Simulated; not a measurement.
The cell is the one relaxed in the Materials Project (mp-1096915), not relaxed further here; entries there can be hypothetical.

Cs: DFT, r2SCAN, all-electron LAPW, scalar-relativistic. What sets it apart from a plain run of this crystal: k mesh [3, 3, 3].

Command: `dft run input.yaml --threads 1 --pin off --max-ram 2048MiB --backend cpu --events-out ev --progress --plain --runs-dir out` The run took 1.4 s on 1 thread of Arm Neoverse V2, on a shared host, peak memory 0.22 GiB.

```yaml
crystal:
  lattice:
    - [3.019011, -4.338132, 0.0]
    - [3.019011, 4.338132, 0.0]
    - [-2.574936, 0.0, 4.413887]
  atoms:
    - { symbol: Cs, position: [0.0, 0.0, 0.5] }
kpoints:
  mp_grid: { grid: [3, 3, 3] }
scf:
  occupations: { method: fermi_dirac, width: 0.08 }
hamiltonian:
  xc: r2scan
  pseudopotentials: { kind: all_electron, lapw: { basis_error: 0.001 } }
output:
  forces: true
  stress: true
  eigenvalues: true
```

Output (standing set-up lines are left out):

```
Basis set: ecut = 49.62993954994413 eV, 85 PW (Γ), exchange–correlation at level 3
k-points: 10 of 27
iter 1 solved again at ethr=2.78e-5 eV; its pass at ethr=1.00e-1 eV (dr2=5.29e-3 eV) is discarded
SCF iter   1: F=—  HF=-211913.285973 eV  |F-HF|=—  |Δ(HF+E_count)|=         —  Δρ=1.22e-3  dr2=5.29e-3  dr2_τ=1.09e-3  ethr=2.78e-5  ⟨swp⟩=4.4  Hψ=974  notcnv=0
preconditioner: auto → none  [insulator: Δε(μ)=0.735 eV  Ē_g=2.947 eV  σ=0.080 eV  W_gap=0.89  n_scr=12 (ndim 8)  ℏωp=3.5 eV  f_vac=0.000  D(μ)=0.43/eV (n_scr^D=0)  ε∞_Penn≈2.4]
SCF iter   2: F=—  HF=-211913.301745 eV  |F-HF|=—  |Δ(HF+E_count)|=   1.58e-2  Δρ=7.14e-4  dr2=1.82e-3  dr2_τ=1.90e-3  ethr=2.78e-5  ⟨swp⟩=3.0  Hψ=499  notcnv=0
SCF iter   3: F=—  HF=-211913.308162 eV  |F-HF|=—  |Δ(HF+E_count)|=   6.42e-3  Δρ=2.65e-4  dr2=2.52e-4  dr2_τ=5.85e-6  ethr=9.60e-6  ⟨swp⟩=3.0  Hψ=530  notcnv=0
iter 4 solved again at ethr=4.16e-9 eV; its pass at ethr=1.33e-6 eV (dr2=7.90e-7 eV) is discarded
SCF iter   4: F=—  HF=-211913.309346 eV  |F-HF|=—  |Δ(HF+E_count)|=   1.18e-3  Δρ=1.50e-5  dr2=8.00e-7  dr2_τ=5.14e-6  ethr=4.16e-9  ⟨swp⟩=3.1  Hψ=798  notcnv=0
SCF iter   5: F=—  HF=-211913.309351 eV  |F-HF|=—  |Δ(HF+E_count)|=   5.08e-6  Δρ=6.19e-6  dr2=1.64e-7  dr2_τ=1.23e-8  ethr=4.16e-9  ⟨swp⟩=4.0  Hψ=518  notcnv=0
SCF iter   6: F=-211913.309360 eV  HF=-211913.309360 eV  |F-HF|=1.51e-7  |Δ(HF+E_count)|=   8.55e-6  Δρ=1.40e-6  dr2=7.93e-9  dr2_τ=3.61e-10  ethr=8.64e-10  ⟨swp⟩=4.0  Hψ=519  notcnv=0
SCF 1 converged in 6 iterations: F = -211913.309360 eV  dr2 = 7.93e-9
SCF converged after 6 iterations
Free energy (F): -211913.309360 eV
Harris-Foulkes:  -211913.309360 eV  (|F-HF|=1.51e-7)
Internal energy: -211913.299071 eV  (E = F + TS)
E sigma→0 (E₀):  -211913.304216 eV
Entropy (-TS):   -0.010289 eV (-10.289 meV/atom)
Fermi energy:    3.382617 eV
--- Per-component energies (eV) ---
  E_band       = -782.703882
  E_kinetic    = 225261.951624
  E_xc         = -5268.003542
  E_electrostatic = -431907.247154  (all electrons and nuclei)
  E_smearing   = -0.010289  (= −TS)
  E_closure    = 0.000000  (closes the sum)
  Σ components = -211913.309360   (vs F -211913.309360, Δ=0.00e0)
  Basis errors (estimates in eV, not in F): energy 8.5e-4 per atom: plane waves 8.1e-4 (4.8e-4 summed), levels above the bands 4.6e-21, relativity 3.2e-7, radial functions 4.3e-5, core shells 1.0e-8; eigenvalues (radial functions only) 1.1e-6; not estimated: angular momenta, meshes, grids; target (lapw.basis_error) 1.0e-3; muffin-tin radii Cs 2.555 Å
--- Forces (eV/Å), atoms counted from 1 ---
  atom   1  Cs     0.00000000     0.00000000     0.00000000
  max |Σ_I F_I| component: 0.00e0 eV/Å
--- Stress (GPa, compression-positive) ---
        0.055594       0.000000      -0.195766
        0.000000       0.096290       0.000000
       -0.195766       0.000000       0.065886
  P = ⅓ Tr σ = 0.0726 GPa (0.726 kbar)
--- Band table (eV; the first three rows and the last of 10) ---
  k-point 0: bands = ["-69.5367", "-69.5365", "-69.5359", "-69.5354", "-69.5353", "-21.4350", "-7.8053", "-7.8039", "-7.7999", "1.5993", "5.9186", "6.0792", "6.3879", "7.0343"]
  k-point 1: bands = ["-69.5367", "-69.5365", "-69.5359", "-69.5354", "-69.5353", "-21.4293", "-7.9178", "-7.8266", "-7.8020", "2.7043", "4.7497", "5.4758", "6.9579", "7.1681"]
  k-point 2: bands = ["-69.5367", "-69.5365", "-69.5359", "-69.5354", "-69.5353", "-21.4306", "-7.9012", "-7.8260", "-7.8035", "2.6795", "4.6850", "5.3293", "7.2190", "7.2519"]
  k-point 9: bands = ["-69.5367", "-69.5365", "-69.5359", "-69.5354", "-69.5353", "-21.4244", "-7.9060", "-7.8868", "-7.8539", "3.5520", "4.4872", "5.9533", "6.1474", "6.3422"]
```
